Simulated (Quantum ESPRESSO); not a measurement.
**SiO2 under changes of volume**

One of the cells (16.791 Å³/atom); the others are scaled copies at fixed shape and fractional positions:

```
CELL_PARAMETERS angstrom
-5.10850 3.97895 2.47825
5.10850 -3.97895 2.47825
5.10850 3.97895 -2.47825
ATOMIC_POSITIONS crystal
Si 0.14340 0.89817 0.04157
Si 0.85660 0.10183 0.95843
Si 0.14340 0.60183 0.74523
Si 0.85660 0.39817 0.25477
O 0.90569 0.90569 0.00000
O 0.90569 0.40569 0.50000
O 0.03390 0.70843 0.82547
O 0.88296 0.20843 0.17453
O 0.12464 0.73590 0.23008
O 0.50582 0.89456 0.76992
O 0.12464 0.39456 0.88874
O 0.50582 0.23590 0.11126
```

* Program: Quantum ESPRESSO 7.5
* Functional: PBE
* Potentials or basis: SSSP 1.3 efficiency PBE
* Cutoff: 748 eV
* Density cutoff: 5987 eV
* k mesh: 6 × 6 × 6
* Occupations: fermi-dirac, width 0.05 eV
* Spin: no spin polarisation

```csv
volume (Å³/atom),energy over the lowest point (meV/atom),pressure (GPa),gap on the mesh (eV),largest force (eV/Å)
15.784,?,?,?,?
16.120,32.20,9.9,5.91,0.985
16.456,14.74,6.5,5.82,0.701
16.791,4.22,3.3,5.73,0.441
17.127,0.00,0.5,5.62,0.288
17.463,1.47,-2.1,5.51,0.470
17.799,8.07,-4.4,5.39,0.637
```

Q: What does the run at 15.784 Å³/atom give?

A: Energy over the lowest point 57.38 meV/atom; pressure 13.8 GPa; gap on the mesh 5.99 eV; largest force 1.292 eV/Å.

Worked out: A Birch-Murnaghan fit of order 3 (a polynomial in V^(-2/3)) to the other rows has its minimum at 17.20 Å³/atom with B0 = V·E''(V) = 136 GPa and B' = 4.1 at fixed shape and positions, which overstates the stiffness. It gives 57.40 meV/atom at 15.784 Å³/atom, against the run's 57.38, and -dE/dV = 14.0 GPa, against 13.8. A parabola through the other rows of the gap, of slope -3.4 eV per unit of ln V there, extrapolates to 5.99 eV, against the run's 5.99.

Energies are extrapolated to zero smearing.

Caveats: forces of over 1 eV/Å show positions far from the minimum, so gaps and moduli don't describe the material at rest (some runs).

A mesh can miss the band edges.

Timing: 7 timed runs behind this (PBE single point; inputs of 12 atoms) took 3 to 3.7 min of wall time each (median 3.6 min), on 2 MPI ranks of Arm Neoverse V2. Launch command: `OMP_NUM_THREADS=1 mpirun -n 2 pw.x -nk 2 -in pw.in > pw.out`. The hosts were shared, so the times are rough.
